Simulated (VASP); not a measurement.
## GaAs: single point with PBE

GaAs:

```
Ga As
1.0
     3.99359    0.00000    0.00000
    -1.99680    3.45855    0.00000
     0.00000    0.00000    6.58611
Ga As
2 2
Direct
  0.33333 0.66667 0.99998
  0.66667 0.33333 0.49998
  0.33333 0.66667 0.37402
  0.66667 0.33333 0.87402
```

Measurements of this composition are mostly on another form, of space group No. 216.

```yaml
Program: VASP 6.6.1
Task: single point
Functional: PBE
Potentials_or_basis: VASP PAW PBE potentials, release 64 (Ga_d, As)
Cutoff: 520 eV
k_mesh: 6 × 6 × 4
Occupations: gaussian, width 0.1 eV
Spin: no spin polarisation
```

```json
{
 "Pressure": "2.9 GPa",
 "Largest force": "0.015 eV/Å",
 "Band gap on the k mesh": "0.47 eV, direct"
}
```

Forces in eV/Å, atoms in the order of the input:
```
Ga   0.000  0.000  0.015
Ga   0.000  0.000  0.015
As   0.000  0.000 -0.015
As   0.000  0.000 -0.015
```

Stress tensor (GPa, compression positive):
```
3.01 0.00 0.00
0.00 3.01 0.00
0.00 0.00 2.75
```

Levels at points of the mesh, in eV from the valence-band top:
```tsv
k point	band 14	band 15	band 16	band 17	band 18	band 19	band 20	band 21	band 22	band 23
(0.00, 0.00, 0.00)	-1.25	-1.25	-0.18	0.00	0.00	0.47	0.70	3.48	3.48	3.84
(0.50, 0.00, 0.00)	-5.85	-4.11	-2.72	-2.42	-1.22	1.32	2.29	3.79	4.55	5.53
(0.00, 0.00, 0.50)	-4.27	-0.71	-0.71	-0.71	-0.71	1.43	1.43	4.29	4.29	4.29
(0.50, 0.00, 0.50)	-6.74	-2.21	-2.21	-2.10	-2.10	1.28	1.28	2.91	2.91	6.81
```

Run time: 32 s on 1 thread of Intel(R) Xeon(R) Platinum 8488C (Sapphire Rapids), with other jobs on the host, peak memory 0.21 GiB.

A k mesh can miss the band edges. A hybrid or GW would open this gap; PBE tends to underestimate it.
